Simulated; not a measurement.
input.yaml

```yaml
crystal:
  lattice:
    - [-2.6125, 2.6125, 2.6125]
    - [2.6125, -2.6125, 2.6125]
    - [2.6125, 2.6125, -2.6125]
  atoms:
    - { symbol: K, position: [0.0, 0.0, 0.0] }
hamiltonian:
  xc: pbe
  pseudopotentials:
    kind: paw
    paw:
      K: "pseudopotentials/K.paw"
basis:
  ecutwfc: 420
  fft_grid_basis: typed
kpoints:
  mp_grid: { grid: [9, 9, 9], shift: [0, 0, 0] }
magnetization:
  spin_polarized: false
scf:
  occupations: { method: fermi_dirac, width: 0.1 }
relax:
  max_steps: 60
  f_tol: 0.01
  cell: {}
```

Output

```
Engine: dft, x86_64-unknown-linux-gnu
Pseudopotentials: kind: paw
Pseudopotential: K, paw, valence charge 9, recommended cutoff 420 eV (normal) 
Functional definition: PBE
  parameter kappa = 0.804
  parameter beta = 0.06672455060314922
  exchange = pbe_x(kappa = kappa, mu = beta*pi^2/3)
  correlation = pbe_c(beta = beta)
Crystal: 1 atoms, lattice volume = 71.323 Å³
Basis set: ecut = 420 eV, 1433 PW (Γ), exchange–correlation on 64×64×64 points (8 copies of the dense FFT grid, shifted against one another)
Bands: 9, of which v1, the nominal top of the filled ones, is band 5 counted from 1 (4 counted from 0)
Symmetry: 48 space group operations
Space group: Im-3m (ITA 229), of the structure as read, at distance tolerance 4.1e-5 Å
k-points: 35 of 729
Non-local potential: K, projectors of the file, l = 0: 3, l = 1: 2, l = 2: 2
PAW form: soft (Blöchl's): semilocal exchange-correlation on the pseudo side does not see the compensation charge
PAW one-centre angular grid: K, 110 points (default); XC on 64 Gauss nodes
Initial density: superposition of atomic densities (neutral atoms: chi_scale 0, normalization atom), corrected by the library's trained network
Initial wavefunctions: pseudopotential atomic-orbital guess
Functional: x = pbe(κ = 0.804, μ = 0.2195149727645171), c = pbe(β = 0.06672455060314922)
SCF iter   1: F=—  HF=-1537.797375 eV  |F-HF|=—  |Δ(HF+E_count)|=         —  Δρ=2.90e-4  dr2=3.08e-5  ethr=1.77e-3  ⟨swp⟩=5.2  Hψ=2290  notcnv=0
SCF iter   2: F=—  HF=-1537.797210 eV  |F-HF|=—  |Δ(HF+E_count)|=   1.65e-4  Δρ=2.33e-4  dr2=3.82e-5  ethr=3.43e-7  ⟨swp⟩=2.3  Hψ=787  notcnv=0
SCF iter   3: F=—  HF=-1537.797266 eV  |F-HF|=—  |Δ(HF+E_count)|=   5.61e-5  Δρ=8.09e-5  dr2=5.64e-6  ethr=3.43e-7  ⟨swp⟩=2.0  Hψ=440  notcnv=0
SCF iter   4: F=—  HF=-1537.797280 eV  |F-HF|=—  |Δ(HF+E_count)|=   1.41e-5  Δρ=3.68e-5  dr2=8.30e-7  ethr=6.26e-8  ⟨swp⟩=2.7  Hψ=489  notcnv=0
SCF iter   5: F=—  HF=-1537.797281 eV  |F-HF|=—  |Δ(HF+E_count)|=   9.91e-7  Δρ=1.66e-5  dr2=1.56e-7  ethr=9.22e-9  ⟨swp⟩=1.6  Hψ=337  notcnv=0
SCF iter   6: F=-1537.797281 eV  HF=-1537.797281 eV  |F-HF|=4.98e-9  |Δ(HF+E_count)|=   1.26e-8  Δρ=3.53e-6  dr2=8.22e-9  ethr=1.11e-9  ⟨swp⟩=3.4  Hψ=794  notcnv=0
SCF 1 converged in 6 iterations: F = -1537.797281 eV  dr2 = 8.22e-9
relax step   1: F+E_penalty+E_count = -1537.79728122 eV  Δ(F+E_penalty+E_count) = +0.000e0 eV  max|allowed force component| = 0.000e0 eV/Å  Δτ_max = 0.0000 Å  P = +0.132 GPa  Ω = 71.323 Å³  (6 SCF iters, dr2 threshold 1.00e-7 eV, accepted)
Crystal: 1 atoms, lattice volume = 71.603 Å³
Initial density: handed on by an earlier stage of this run
Initial wavefunctions: those handed on with the density
iter 1 solved again at ethr=3.08e-9 eV; its pass at ethr=3.10e-3 eV (dr2=2.77e-7 eV) is discarded
SCF iter   1: F=—  HF=-1537.797496 eV  |F-HF|=—  |Δ(HF+E_count)|=         —  Δρ=1.03e-5  dr2=2.05e-7  ethr=3.08e-9  ⟨swp⟩=2.7  Hψ=2652  notcnv=0
SCF iter   2: F=—  HF=-1537.797497 eV  |F-HF|=—  |Δ(HF+E_count)|=   6.38e-7  Δρ=7.38e-6  dr2=1.06e-7  ethr=2.28e-9  ⟨swp⟩=1.0  Hψ=315  notcnv=0
SCF iter   3: F=-1537.797497 eV  HF=-1537.797497 eV  |F-HF|=2.44e-9  |Δ(HF+E_count)|=   1.12e-8  Δρ=1.74e-6  dr2=3.85e-9  ethr=4.82e-10  ⟨swp⟩=2.0  Hψ=1056  notcnv=0
SCF 2 converged in 3 iterations: F = -1537.797497 eV  dr2 = 3.85e-9
relax step   2: F+E_penalty+E_count = -1537.79749691 eV  Δ(F+E_penalty+E_count) = -2.157e-4 eV  max|allowed force component| = 0.000e0 eV/Å  Δτ_max = 0.0000 Å  P = +0.116 GPa  Ω = 71.603 Å³  energy of the carried Pulay correction = -6.494e-7 eV  (3 SCF iters, dr2 threshold 4.34e-8 eV, accepted)
Crystal: 1 atoms, lattice volume = 73.742 Å³
iter 1 solved again at ethr=1.35e-7 eV; its pass at ethr=3.10e-3 eV (dr2=1.21e-5 eV) is discarded
SCF iter   1: F=—  HF=-1537.798284 eV  |F-HF|=—  |Δ(HF+E_count)|=         —  Δρ=8.31e-5  dr2=1.34e-5  ethr=1.35e-7  ⟨swp⟩=2.7  Hψ=2822  notcnv=0
SCF iter   2: F=—  HF=-1537.798284 eV  |F-HF|=—  |Δ(HF+E_count)|=   2.16e-7  Δρ=5.44e-5  dr2=6.31e-6  ethr=1.35e-7  ⟨swp⟩=1.0  Hψ=315  notcnv=0
SCF iter   3: F=—  HF=-1537.798282 eV  |F-HF|=—  |Δ(HF+E_count)|=   1.23e-6  Δρ=1.64e-5  dr2=4.98e-7  ethr=7.01e-8  ⟨swp⟩=2.0  Hψ=442  notcnv=0
SCF iter   4: F=-1537.798282 eV  HF=-1537.798282 eV  |F-HF|=1.47e-8  |Δ(HF+E_count)|=   4.07e-8  Δρ=4.17e-6  dr2=1.21e-8  ethr=3.74e-10  ⟨swp⟩=3.0  Hψ=1114  notcnv=0
SCF 3 converged in 4 iterations: F = -1537.798282 eV  dr2 = 1.21e-8
relax step   3: F+E_penalty+E_count = -1537.79828242 eV  Δ(F+E_penalty+E_count) = -7.855e-4 eV  max|allowed force component| = 0.000e0 eV/Å  Δτ_max = 0.0000 Å  P = +0.005 GPa  Ω = 73.742 Å³  energy of the carried Pulay correction = -5.530e-6 eV  (4 SCF iters, dr2 threshold 3.36e-8 eV, accepted)
Initial wavefunctions: pseudopotential atomic-orbital guess (no wavefunctions were taken with the density)
iter 1 solved again at ethr=2.22e-7 eV; its pass at ethr=3.10e-3 eV (dr2=1.99e-5 eV) is discarded
SCF iter   1: F=—  HF=-1537.798287 eV  |F-HF|=—  |Δ(HF+E_count)|=         —  Δρ=8.26e-6  dr2=1.38e-8  ethr=2.22e-7  ⟨swp⟩=3.3  Hψ=3238  notcnv=0
eigensolver tolerance schedule: the retry pair's looser diagonalisation over-reported the residual by 1448.28 of it (diagonalisation noise at 0.12 of the residual, at the tolerance the schedule requests for it); recorded, not acted on — ethr = c·dr2/N_el stays at c = 1.0e-1
SCF iter   2: F=—  HF=-1537.798288 eV  |F-HF|=—  |Δ(HF+E_count)|=   8.21e-7  Δρ=4.57e-6  dr2=5.93e-9  ethr=1.53e-10  ⟨swp⟩=2.2  Hψ=470  notcnv=0
SCF iter   3: F=—  HF=-1537.798288 eV  |F-HF|=—  |Δ(HF+E_count)|=   1.38e-7  Δρ=7.71e-7  dr2=5.17e-10  ethr=6.58e-11  ⟨swp⟩=2.5  Hψ=486  notcnv=0
SCF iter   4: F=—  HF=-1537.798288 eV  |F-HF|=—  |Δ(HF+E_count)|=   2.25e-9  Δρ=2.43e-7  dr2=4.39e-11  ethr=5.74e-12  ⟨swp⟩=2.5  Hψ=473  notcnv=0
SCF iter   5: F=-1537.798288 eV  HF=-1537.798288 eV  |F-HF|=6.82e-13  |Δ(HF+E_count)|=  1.21e-11  Δρ=5.29e-8  dr2=3.43e-12  ethr=1.00e-12  ⟨swp⟩=4.5  Hψ=967  notcnv=0
SCF 4 converged in 5 iterations: F = -1537.798288 eV  dr2 = 3.43e-12
relax step   4: F+E_penalty+E_count = -1537.79828770 eV  Δ(F+E_penalty+E_count) = -5.274e-6 eV  max|allowed force component| = 0.000e0 eV/Å  Δτ_max = 0.0000 Å  P = +0.005 GPa  Ω = 73.742 Å³  stress off target by 4.94e-3 GPa  SCF on the basis re-selected at this cell (its energy is not comparable with the rows above)  (5 SCF iters)
basis re-selected at this cell: Δ(F+E_penalty+E_count) = -5.274e-6 eV, ΔP = -0.000 GPa vs the last step (what re-selecting the basis moved, of the pressure what is left beyond the Pulay correction that the steps carried, after the strain that the cell walked since its last selection, with what the two solves' SCF thresholds leave and, on support functions, any second-order correction that the steps lacked; it is no measure of the basis error at this ecutwfc). This SCF's stress stands 4.94e-3 GPa from its target on what of the cell is left free (relax.cell.stress_tol is 5.00e-2 GPa) and its largest allowed force component is 0.00e0 eV/Å (relax.f_tol is 1.00e-2 eV/Å): within both
SCF converged after 5 iterations
Free energy (F): -1537.798288 eV
Harris-Foulkes:  -1537.798288 eV  (|F-HF|=6.82e-13)
Internal energy: -1537.774819 eV  (E = F + TS)
E sigma→0 (E₀):  -1537.786553 eV
Entropy (-TS):   -0.023469 eV (-23.469 meV/atom)
Fermi energy:    1.757488 eV
--- Per-component energies (eV) ---
  E_band       = -142.961390
  E_kinetic    = 252.220352
  E_local      = -755.058172  (includes V_loc(G=0)·N_el)
  E_nonlocal   = 12.930648
  E_hartree    = 269.447358
  E_xc         = -133.769420
  E_vxc        = -163.054621  (∫ρ·V_xc dr)
  E_paw        = -781.846435  (= ΣΔE_a)
  E_vpaw       = -28.894256  (= ΣTr[D̂ρ^β])
  E_aug_tail   = -0.000003  (compensation charges beyond the density's cutoff)
  E_ewald      = -401.699146
  E_smearing   = -0.023469  (= −TS)
  E_closure    = 0.000000  (closes the sum)
  Σ components = -1537.798288   (vs F -1537.798288, Δ=0.00e0)
--- Forces (eV/Å), atoms counted from 1 ---
  atom   1  K      0.00000000     0.00000000     0.00000000
  max |Σ_I F_I| component: 1.44e-32 eV/Å
--- Stress (GPa, compression-positive) ---
        0.004936      -0.000000      -0.000000
        0.000000       0.004936      -0.000000
        0.000000       0.000000       0.004936
  P = ⅓ Tr σ = 0.0049 GPa (0.049 kbar)
--- Relaxed structure (3 steps of the walk, 3 accepted, 1 SCFs on fresh bases) ---
  F+E_penalty+E_count = -1537.79828770 eV   max|allowed force component| = 0.000e0 eV/Å   (the final SCF, on the basis selected at the relaxed cell)
  cell:  # Å, volume = 73.7424 Å³
    - [-2.641714221722369, 2.641714221722369, 2.641714221722369]
    - [2.641714221722369, -2.641714221722369, 2.641714221722369]
    - [2.641714221722369, 2.641714221722369, -2.641714221722369]
  atoms:
    - { symbol: K, position: [0.0, 0.0, 0.0] }
```

Cost: the PBE relaxation behind this took 6.1 s of wall time on one thread (processor not recorded). The program was a development build.
